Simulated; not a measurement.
**Two states of NiPbF6**

```yaml
crystal:
  lattice:
    - [2.61642, 1.51059, 4.68712]
    - [-2.61642, 1.51059, 4.68712]
    - [0.00000, -3.02118, 4.68712]
  atoms:
    - { symbol: Pb, position: [0.50000, 0.50000, 0.50000] }
    - { symbol: Ni, position: [0.00000, 0.00000, 0.00000] }
    - { symbol: F, position: [0.23900, 0.61900, 0.90200] }
    - { symbol: F, position: [0.90200, 0.23900, 0.61900] }
    - { symbol: F, position: [0.61900, 0.90200, 0.23900] }
    - { symbol: F, position: [0.76100, 0.38100, 0.09800] }
    - { symbol: F, position: [0.09800, 0.76100, 0.38100] }
    - { symbol: F, position: [0.38100, 0.09800, 0.76100] }
```

Level: r2SCAN; 500 eV; 4×4×4 Γ-centred mesh; fermi-dirac occupations (width 0.0862 eV); the program, fixed geometry.

State A: no moments (no spin polarisation). State B: Ni2 up (collinear spin).

Compare the two self-consistent states.

State B is lower by 195.7 meV an atom at zero smearing; in free energy at this smearing B lies -188.6 meV an atom from A.

```
state  free energy (meV/atom)  largest moment in a small sphere (μB)  net moment (μB/cell)  gap on mesh (eV)  pressure (GPa)  largest force (eV/Å)
    A                   188.6                                   0.00                  0.00             metal            -2.8                  0.83
    B                     0.0                                   1.70                  2.00              0.74            -3.1                  0.40
```

Origin: a database entry at a rescaled volume. Caveats: no spin-orbit coupling, which can shift this gap by tenths of an eV; gaps of Fe, Co and Ni magnets come out low on these datasets; the Fermi level lies in a narrow band between gaps, which spin or distortion may split; the k mesh is coarse if the cell is a metal.

Of two timed runs behind this (inputs of 8 atoms), the shorter needed 49 s of wall time and the longer 68 s, on one thread (processor not recorded). The program was a development build.
